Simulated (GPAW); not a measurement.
# PbO (Litharge) (P4/nmm) in GPAW: further runs

The runs below take PbO (Litharge) through dielectric tensor, G0W0 quasiparticle levels, with PBE, LDA.

Program: GPAW 26.7.0. These are calculated values, not measurements. Logs are shortened: lines on timing, memory, paths and dates and some standing lists are left out, and cuts for length are marked. The log counts tension as positive stress, the text compression.

## 1. The structure

Symmetry: P4/nmm, No. 129, tetragonal system. The conventional cell has a = 3.990 Å, b = 3.990 Å, c = 5.010 Å, α = 90.00°, β = 90.00°, γ = 90.00°. Pb (site symmetry 4mm) is surrounded by 4 O at 2.33 Å. Around O (site symmetry -4m2) lie 4 Pb at 2.33 Å.

## 2. Dielectric tensor, PBE

Contents of run.py:

```python
import numpy as np
from ase.dft.bandgap import bandgap
from ase.io import read, write
from gpaw import GPAW, PW
from gpaw.response.df import DielectricFunction

atoms = read('POSCAR')

calc = GPAW(mode=PW(550),
            xc='PBE',
            kpts={'size': (6, 6, 5), 'gamma': True},
            occupations={'name': 'fermi-dirac', 'width': 0.001},
            nbands=33,
            convergence={'density': 1e-06},
            maxiter=150,
            txt='gpaw.txt')
atoms.calc = calc
energy = atoms.get_potential_energy()
calc.write('gs.gpw')
write('result.traj', atoms)
print(f'Energy: {energy:.6f} eV')
print('Fermi level:', round(calc.get_fermi_level(), 4), 'eV')
print(f'Gap: {bandgap(calc)[0]:.4f} eV, direct: {bandgap(calc, direct=True)[0]:.4f} eV')

for size in [(6, 6, 5)]:
    name = 'x'.join(str(n) for n in size)
    dense = calc.fixed_density(kpts={'size': size, 'gamma': True},
                               nbands=66, convergence={'bands': 60, 'eigenstates': 1e-7},
                               update_fermi_level=True, txt=f'dense-{name}.txt')
    dense.write(f'{name}.gpw', mode='all')
    df = DielectricFunction(f'{name}.gpw', frequencies=np.array([0.0]), hilbert=False, eta=0.001,
                            ecut=80, nbands=60, intraband=False, txt=f'df-{name}.txt')
    for xc in ['Bootstrap']:
        for direction in ['x', 'y', 'z', [0, 1, 1], [1, 0, 1], [1, 1, 0]]:
            e0, e = df.get_macroscopic_dielectric_constant(xc=xc, direction=direction)
            print(f'{name} {xc} {direction}: {e0:.4f} without, {e:.4f} with local fields')
```

Contents of POSCAR:

```
PbO
1.0
    3.9900000000      0.0000000000      0.0000000000
    0.0000000000      3.9900000000      0.0000000000
    0.0000000000      0.0000000000      5.0100000000
Pb O
2 2
Direct
    0.5000000000      0.0000000000      0.7600000000
    0.0000000000      0.5000000000      0.2400000000
    0.5000000000      0.5000000000      0.0000000000
    0.0000000000      0.0000000000      0.0000000000
```

Potentials or basis: GPAW PAW data sets (gpaw-data 1.2.1), pw.

Launch:

```sh
> OMP_NUM_THREADS=1 python run.py
```

gpaw.txt:

```text
__  _  _
 | _ |_)|_||  |
 |__||  | ||/\| - 26.7.0

Input parameters:
  mode=PW(ecut=550.0),
  convergence={'density': 1e-06},
  kpts=MonkhorstPack(size=(6, 6, 5), gamma=True),
  maxiter=150,
  nbands=33,
  occupations=Occupations(name='fermi-dirac', width=0.001),
  xc=XC(name='PBE')

Diagonalizing LCAO Hamiltonian
Converting LCAO to pw mode
   .---------.
  /|         |
 * |         |
 | |  Pb     |
 | |         |
 | |         |
 |Pb---------.
 |/    O    /
 O---------*

Atoms  # Å, Bohr magnetons
|   | symbol |        x |        y |        z |    initial magnetic moments |
|---|--------|----------|----------|----------|-----------------------------|
| 0 |     Pb | 1.995000 | 0.000000 | 3.807600 | ( 0.0000,  0.0000,  0.0000) |
| 1 |     Pb | 0.000000 | 1.995000 | 1.202400 | ( 0.0000,  0.0000,  0.0000) |
| 2 |      O | 1.995000 | 1.995000 | 0.000000 | ( 0.0000,  0.0000,  0.0000) |
| 3 |      O | 0.000000 | 0.000000 | 0.000000 | ( 0.0000,  0.0000,  0.0000) |

Unit cell  # Å
| periodic |        x |        y |        z |  lengths |    angles |
|----------|----------|----------|----------|----------|-----------|
|      yes | 3.990000 | 0.000000 | 0.000000 | 3.990000 | 90.000000 |
|      yes | 0.000000 | 3.990000 | 0.000000 | 3.990000 | 90.000000 |
|      yes | 0.000000 | 0.000000 | 5.010000 | 5.010000 | 90.000000 |

Number of symmetries: 8
Symmetry operations  # r_c * U_cc + t_c -> r_c
|   | kind |            matrix            |
|---|------|------------------------------|
| 0 |  E   |  1, 0, 0,  0, 1, 0,  0, 0, 1 |
| 1 |  σ   |  1, 0, 0,  0,-1, 0,  0, 0, 1 |
| 2 |  C2  |  0, 1, 0,  1, 0, 0,  0, 0,-1 |
| 3 |  S4  |  0, 1, 0, -1, 0, 0,  0, 0,-1 |
| 4 |  S4  |  0,-1, 0,  1, 0, 0,  0, 0,-1 |
| 5 |  C2  |  0,-1, 0, -1, 0, 0,  0, 0,-1 |
| 6 |  σ   | -1, 0, 0,  0, 1, 0,  0, 0, 1 |
| 7 |  C2  | -1, 0, 0,  0,-1, 0,  0, 0, 1 |

BZ-sampling:
  Number of BZ points: 180
  Number of IBZ points: 30

  Monkhorst-Pack size: [6, 6, 5]
  Monkhorst-Pack shift: [0.08333333333333333, 0.08333333333333333, 0.0]

K-points  # in reciprocal-cell coordinates
|     |                                coordinates |     weight |
|-----|--------------------------------------------|------------|
|   0 | (  0.00000000,   0.00000000,   0.00000000) | 0.00555556 |
|   1 | (  0.00000000,   0.00000000,   0.20000000) | 0.01111111 |
|   2 | (  0.00000000,   0.00000000,   0.40000000) | 0.01111111 |
|   3 | (  0.16666667,   0.00000000,   0.00000000) | 0.02222222 |
|   4 | (  0.16666667,   0.00000000,   0.20000000) | 0.04444444 |
|   5 | (  0.16666667,   0.00000000,   0.40000000) | 0.04444444 |
|   6 | (  0.16666667,   0.16666667,   0.00000000) | 0.02222222 |
|   7 | (  0.16666667,   0.16666667,   0.20000000) | 0.04444444 |
|   8 | (  0.16666667,   0.16666667,   0.40000000) | 0.04444444 |
|   9 | (  0.33333333,   0.00000000,   0.00000000) | 0.02222222 |
| ... |                                            |            |
|  29 | (  0.50000000,   0.50000000,   0.40000000) | 0.01111111 |

Plane wave coefficients: 2353
Cutoff: 550.0 eV

Spin-components: 1 (collinear spins)
Bands:           33
Projectors:      22
Spin-degeneracy: 2
Datatype:        complex128

Parallelization:
  kpt:    1
  domain: 1
  band:   1

Density:
  Valence electrons: 40.0
  Components: 1
  Grid points: [24 24 28]
  Charge: 0.0  # |e|

Potential:
  Grid points: [24 24 28]

species:
  Pb:
    name:    Lead
    Z:       82.0
    valence: 14
    core:    68
    charge:  0.0  # [|e|]
    compensation charges:
      type: gauss
      rc: 0.38  # [Å]
      lmax: 2
    cutoffs:
      filter: 2.36  # [Å]
      core: 2.43  # [Å]
    projectors
    | kind |    occ | energy [eV] | rcut [Å] |
    |------|--------|-------------|----------|
    |   6s |  2.000 |     -11.969 |    1.259 |
    |   6p |  2.000 |      -3.506 |    1.275 |
    |   5d | 10.000 |     -21.211 |    1.217 |
    |    s |        |      15.243 |    1.259 |
    |    p |        |      23.705 |    1.275 |
    |    d |        |       6.001 |    1.217 |

    Using partial waves for Pb as LCAO basis

  O:
    name:    Oxygen
    Z:       8.0
    valence: 6
    core:    2
    charge:  0.0  # [|e|]
    compensation charges:
      type: gauss
      rc: 0.21  # [Å]
      lmax: 2
    cutoffs:
      filter: 1.17  # [Å]
      core: 0.83  # [Å]
    projectors
    | kind |    occ | energy [eV] | rcut [Å] |
    |------|--------|-------------|----------|
    |   2s |  2.000 |     -23.961 |    0.688 |
    |   2p |  4.000 |      -9.029 |    0.598 |
    |    s |        |       3.251 |    0.688 |
    |    p |        |      18.182 |    0.598 |
    |    d |        |       0.000 |    0.619 |

    Using partial waves for O as LCAO basis

Reference energy: -1138630.631331  # eV

eigensolver:
  PPCG
  Converge bands: occupied
  niter=2

density mixing:
  MSR1-Mixer
  Pratt-step length: 0.05
  Maximum mixing coefficient: 0.75
  Old densities: 10
  SVD Regularization: 0.005
  Good broyden scale: 1.0
  Trust region scale: 1.0
  Backstep threshold: 4.0
  History deletion threshold: 6.0
  Fourier metric: weight=20.0, sigma=0.015

occupation numbers:
  Fermi-Dirac:
    width: 0.0010  # eV

poisson solver:
  ecut: 4400.0  # eV

xc functional:
  name: PBE with 2 nearest neighbor stencil

convergence criteria:
- Maximum integral of absolute [dens]ity change: 1e-06 electrons / valence electron
- Maximum [total energy] change in last 3 cyles: 0.0005 eV / valence electron
- Maximum integral of absolute [eigenst]ate change: 4e-08 eV^2 / valence electron
maximum number of iterations: 150

SCF iterations
|iter     | |      energy | eigst |  dens |
|---------|-|-------------|-------|-------|
|iter:   1| |  -26.045631 | +0.04 |       |
|iter:   2| |  -24.694098 | -1.28 | -0.97 |
|iter:   3| |  -22.071503 | -0.67 | -1.03 |
|iter:   4| |  -22.038298 | -2.64 | -1.51 |
|iter:   5| |  -22.034875 | -2.61 | -1.72 |
|iter:   6| |  -22.034933c| -3.62 | -2.54 |
|iter:   7| |  -22.035159c| -4.72 | -2.95 |
|iter:   8| |  -22.035115c| -5.15 | -3.22 |
|iter:   9| |  -22.035109c| -6.29 | -3.73 |
|iter:  10| |  -22.035109c| -7.21 | -4.36 |
|iter:  11| |  -22.035109c| -7.45c| -4.72 |
|iter:  12| |  -22.035109c| -8.05c| -5.62 |
|iter:  13| |  -22.035109c| -8.63c| -6.35c|

Converged in 13 steps
Energy contributions relative to reference atoms: (reference = -1138630.631331)

Energy contributions:
  Kinetic:          41.043470
  Coulomb:         -39.593382
  Zero:             -0.046232
  External:          0.000000
  Xc:              -23.438966
  Entropy:          -0.000000
  Spinorbit:         0.000000
  ----------------------------
  Free energy:     -22.035109
  Extrapolated:    -22.035109

dipole moment: (-27.962905, -27.962905, -28.214938)  # |e|*Ang

Fermi level: 5.676
Eigenvalues  # (at kpt = [0.000, 0.000, 0.000])
| band index |      eig [eV] | occ [0-2] |
|------------|---------------|-----------|
|          0 |       -12.664 |     2.000 |
|        ... |               |           |
|         12 |        -1.458 |     2.000 |
|         13 |        -1.072 |     2.000 |
|         14 |         1.419 |     2.000 |
|         15 |         1.419 |     2.000 |
|         16 |         3.934 |     2.000 |
|         17 |         4.011 |     2.000 |
[... 8 lines left out ...]
|         26 |        13.085 |     0.000 |
|         27 |        13.669 |     0.000 |
|        ... |               |           |
|         32 |        21.771 |     0.000 |

Gap: 1.124 eV
Transition (v -> c):
  (s=0, k=0, n=19, [0.00, 0.00, 0.00]) -> (s=0, k=27, n=20, [0.50, 0.50, 0.00])
Direct/indirect transitions are different
Direct gap: 2.131 eV
Transition at: (s=0, k=27, n=19, [0.50, 0.50, 0.00])
# Writing to gs.gpw (mode='')
```

Run time: 2.9 min. Hardware: 1 thread of Arm Neoverse V2, shared host; peak memory 0.45 GiB.

What came out:

* Free energy: -22.0351 eV
* Band gap on the k mesh: 1.12 eV, indirect (least direct gap 2.13 eV)
* Electronic dielectric tensor (diagonal): 7.26, 7.26, 6.68

Electronic dielectric tensor:
```
7.26 0.00 0.00
0.00 7.26 0.00
0.00 0.00 6.68
```

Caveat: the long-wavelength limit can be off by a per cent or two; spin-orbit coupling is left out, which as a rule narrows the gap of such compounds by several tenths of an eV; an odd mesh through Γ misses points on the zone boundary, where band edges often lie. PBE gaps usually lie below the measured ones, often by a third to a half.

## 3. Dielectric tensor, PBE

run.py, as its differences from that of step 2:

```diff
@@ -32,3 +32,3 @@
                             ecut=80, nbands=60, intraband=False, txt=f'df-{name}.txt')
-    for xc in ['Bootstrap']:
+    for xc in ['LR0.1']:
         for direction in ['x', 'y', 'z', [0, 1, 1], [1, 0, 1], [1, 1, 0]]:
```

POSCAR is that of step 2.

Potentials or basis: GPAW PAW data sets (gpaw-data 1.2.1), pw.

Launch:

```sh
> OMP_NUM_THREADS=1 python run.py
```

gpaw.txt:

```text
__  _  _
 | _ |_)|_||  |
 |__||  | ||/\| - 26.7.0

Input parameters:
  mode=PW(ecut=550.0),
  convergence={'density': 1e-06},
  kpts=MonkhorstPack(size=(6, 6, 5), gamma=True),
  maxiter=150,
  nbands=33,
  occupations=Occupations(name='fermi-dirac', width=0.001),
  xc=XC(name='PBE')

Diagonalizing LCAO Hamiltonian
Converting LCAO to pw mode
   .---------.
  /|         |
 * |         |
 | |  Pb     |
 | |         |
 | |         |
 |Pb---------.
 |/    O    /
 O---------*

Atoms  # Å, Bohr magnetons
|   | symbol |        x |        y |        z |    initial magnetic moments |
|---|--------|----------|----------|----------|-----------------------------|
| 0 |     Pb | 1.995000 | 0.000000 | 3.807600 | ( 0.0000,  0.0000,  0.0000) |
| 1 |     Pb | 0.000000 | 1.995000 | 1.202400 | ( 0.0000,  0.0000,  0.0000) |
| 2 |      O | 1.995000 | 1.995000 | 0.000000 | ( 0.0000,  0.0000,  0.0000) |
| 3 |      O | 0.000000 | 0.000000 | 0.000000 | ( 0.0000,  0.0000,  0.0000) |

Unit cell  # Å
| periodic |        x |        y |        z |  lengths |    angles |
|----------|----------|----------|----------|----------|-----------|
|      yes | 3.990000 | 0.000000 | 0.000000 | 3.990000 | 90.000000 |
|      yes | 0.000000 | 3.990000 | 0.000000 | 3.990000 | 90.000000 |
|      yes | 0.000000 | 0.000000 | 5.010000 | 5.010000 | 90.000000 |

Number of symmetries: 8
Symmetry operations  # r_c * U_cc + t_c -> r_c
|   | kind |            matrix            |
|---|------|------------------------------|
| 0 |  E   |  1, 0, 0,  0, 1, 0,  0, 0, 1 |
| 1 |  σ   |  1, 0, 0,  0,-1, 0,  0, 0, 1 |
| 2 |  C2  |  0, 1, 0,  1, 0, 0,  0, 0,-1 |
| 3 |  S4  |  0, 1, 0, -1, 0, 0,  0, 0,-1 |
| 4 |  S4  |  0,-1, 0,  1, 0, 0,  0, 0,-1 |
| 5 |  C2  |  0,-1, 0, -1, 0, 0,  0, 0,-1 |
| 6 |  σ   | -1, 0, 0,  0, 1, 0,  0, 0, 1 |
| 7 |  C2  | -1, 0, 0,  0,-1, 0,  0, 0, 1 |

BZ-sampling:
  Number of BZ points: 180
  Number of IBZ points: 30

  Monkhorst-Pack size: [6, 6, 5]
  Monkhorst-Pack shift: [0.08333333333333333, 0.08333333333333333, 0.0]

K-points  # in reciprocal-cell coordinates
|     |                                coordinates |     weight |
|-----|--------------------------------------------|------------|
|   0 | (  0.00000000,   0.00000000,   0.00000000) | 0.00555556 |
|   1 | (  0.00000000,   0.00000000,   0.20000000) | 0.01111111 |
|   2 | (  0.00000000,   0.00000000,   0.40000000) | 0.01111111 |
|   3 | (  0.16666667,   0.00000000,   0.00000000) | 0.02222222 |
|   4 | (  0.16666667,   0.00000000,   0.20000000) | 0.04444444 |
|   5 | (  0.16666667,   0.00000000,   0.40000000) | 0.04444444 |
|   6 | (  0.16666667,   0.16666667,   0.00000000) | 0.02222222 |
|   7 | (  0.16666667,   0.16666667,   0.20000000) | 0.04444444 |
|   8 | (  0.16666667,   0.16666667,   0.40000000) | 0.04444444 |
|   9 | (  0.33333333,   0.00000000,   0.00000000) | 0.02222222 |
| ... |                                            |            |
|  29 | (  0.50000000,   0.50000000,   0.40000000) | 0.01111111 |

Plane wave coefficients: 2353
Cutoff: 550.0 eV

Spin-components: 1 (collinear spins)
Bands:           33
Projectors:      22
Spin-degeneracy: 2
Datatype:        complex128

Parallelization:
  kpt:    1
  domain: 1
  band:   1

Density:
  Valence electrons: 40.0
  Components: 1
  Grid points: [24 24 28]
  Charge: 0.0  # |e|

Potential:
  Grid points: [24 24 28]

species:
  Pb:
    name:    Lead
    Z:       82.0
    valence: 14
    core:    68
    charge:  0.0  # [|e|]
    compensation charges:
      type: gauss
      rc: 0.38  # [Å]
      lmax: 2
    cutoffs:
      filter: 2.36  # [Å]
      core: 2.43  # [Å]
    projectors
    | kind |    occ | energy [eV] | rcut [Å] |
    |------|--------|-------------|----------|
    |   6s |  2.000 |     -11.969 |    1.259 |
    |   6p |  2.000 |      -3.506 |    1.275 |
    |   5d | 10.000 |     -21.211 |    1.217 |
    |    s |        |      15.243 |    1.259 |
    |    p |        |      23.705 |    1.275 |
    |    d |        |       6.001 |    1.217 |

    Using partial waves for Pb as LCAO basis

  O:
    name:    Oxygen
    Z:       8.0
    valence: 6
    core:    2
    charge:  0.0  # [|e|]
    compensation charges:
      type: gauss
      rc: 0.21  # [Å]
      lmax: 2
    cutoffs:
      filter: 1.17  # [Å]
      core: 0.83  # [Å]
    projectors
    | kind |    occ | energy [eV] | rcut [Å] |
    |------|--------|-------------|----------|
    |   2s |  2.000 |     -23.961 |    0.688 |
    |   2p |  4.000 |      -9.029 |    0.598 |
    |    s |        |       3.251 |    0.688 |
    |    p |        |      18.182 |    0.598 |
    |    d |        |       0.000 |    0.619 |

    Using partial waves for O as LCAO basis

Reference energy: -1138630.631331  # eV

eigensolver:
  PPCG
  Converge bands: occupied
  niter=2

density mixing:
  MSR1-Mixer
  Pratt-step length: 0.05
  Maximum mixing coefficient: 0.75
  Old densities: 10
  SVD Regularization: 0.005
  Good broyden scale: 1.0
  Trust region scale: 1.0
  Backstep threshold: 4.0
  History deletion threshold: 6.0
  Fourier metric: weight=20.0, sigma=0.015

occupation numbers:
  Fermi-Dirac:
    width: 0.0010  # eV

poisson solver:
  ecut: 4400.0  # eV

xc functional:
  name: PBE with 2 nearest neighbor stencil

convergence criteria:
- Maximum integral of absolute [dens]ity change: 1e-06 electrons / valence electron
- Maximum [total energy] change in last 3 cyles: 0.0005 eV / valence electron
- Maximum integral of absolute [eigenst]ate change: 4e-08 eV^2 / valence electron
maximum number of iterations: 150

SCF iterations
|iter     | |      energy | eigst |  dens |
|---------|-|-------------|-------|-------|
|iter:   1| |  -26.045631 | +0.04 |       |
|iter:   2| |  -24.694098 | -1.28 | -0.97 |
|iter:   3| |  -22.071503 | -0.67 | -1.03 |
|iter:   4| |  -22.038298 | -2.64 | -1.51 |
|iter:   5| |  -22.034875 | -2.61 | -1.72 |
|iter:   6| |  -22.034933c| -3.62 | -2.54 |
|iter:   7| |  -22.035159c| -4.72 | -2.95 |
|iter:   8| |  -22.035115c| -5.15 | -3.22 |
|iter:   9| |  -22.035109c| -6.29 | -3.73 |
|iter:  10| |  -22.035109c| -7.21 | -4.36 |
|iter:  11| |  -22.035109c| -7.45c| -4.72 |
|iter:  12| |  -22.035109c| -8.05c| -5.62 |
|iter:  13| |  -22.035109c| -8.63c| -6.35c|

Converged in 13 steps
Energy contributions relative to reference atoms: (reference = -1138630.631331)

Energy contributions:
  Kinetic:          41.043470
  Coulomb:         -39.593382
  Zero:             -0.046232
  External:          0.000000
  Xc:              -23.438966
  Entropy:          -0.000000
  Spinorbit:         0.000000
  ----------------------------
  Free energy:     -22.035109
  Extrapolated:    -22.035109

dipole moment: (-27.962905, -27.962905, -28.214938)  # |e|*Ang

Fermi level: 5.676
Eigenvalues  # (at kpt = [0.000, 0.000, 0.000])
| band index |      eig [eV] | occ [0-2] |
|------------|---------------|-----------|
|          0 |       -12.664 |     2.000 |
|        ... |               |           |
|         12 |        -1.458 |     2.000 |
|         13 |        -1.072 |     2.000 |
|         14 |         1.419 |     2.000 |
|         15 |         1.419 |     2.000 |
|         16 |         3.934 |     2.000 |
|         17 |         4.011 |     2.000 |
[... 8 lines left out ...]
|         26 |        13.085 |     0.000 |
|         27 |        13.669 |     0.000 |
|        ... |               |           |
|         32 |        21.771 |     0.000 |

Gap: 1.124 eV
Transition (v -> c):
  (s=0, k=0, n=19, [0.00, 0.00, 0.00]) -> (s=0, k=27, n=20, [0.50, 0.50, 0.00])
Direct/indirect transitions are different
Direct gap: 2.131 eV
Transition at: (s=0, k=27, n=19, [0.50, 0.50, 0.00])
# Writing to gs.gpw (mode='')
```

Run time: 2.9 min. Hardware: 1 thread of Arm Neoverse V2, shared host; peak memory 0.45 GiB.

Results:

```yaml
Free_energy: -22.0351 eV
Band_gap_on_the_k_mesh: 1.12 eV, indirect (least direct gap 2.13 eV)
Electronic_dielectric_tensor_diagonal: 6.74, 6.74, 6.12
```

Electronic dielectric tensor:
```
6.74 0.00 0.00
0.00 6.74 0.00
0.00 0.00 6.12
```

Caveat: the long-wavelength limit can be off by a per cent or two; spin-orbit coupling is left out, which as a rule narrows the gap of such compounds by several tenths of an eV; an odd mesh through Γ misses points on the zone boundary, where band edges often lie.

(Continued in part 2 of 2.)
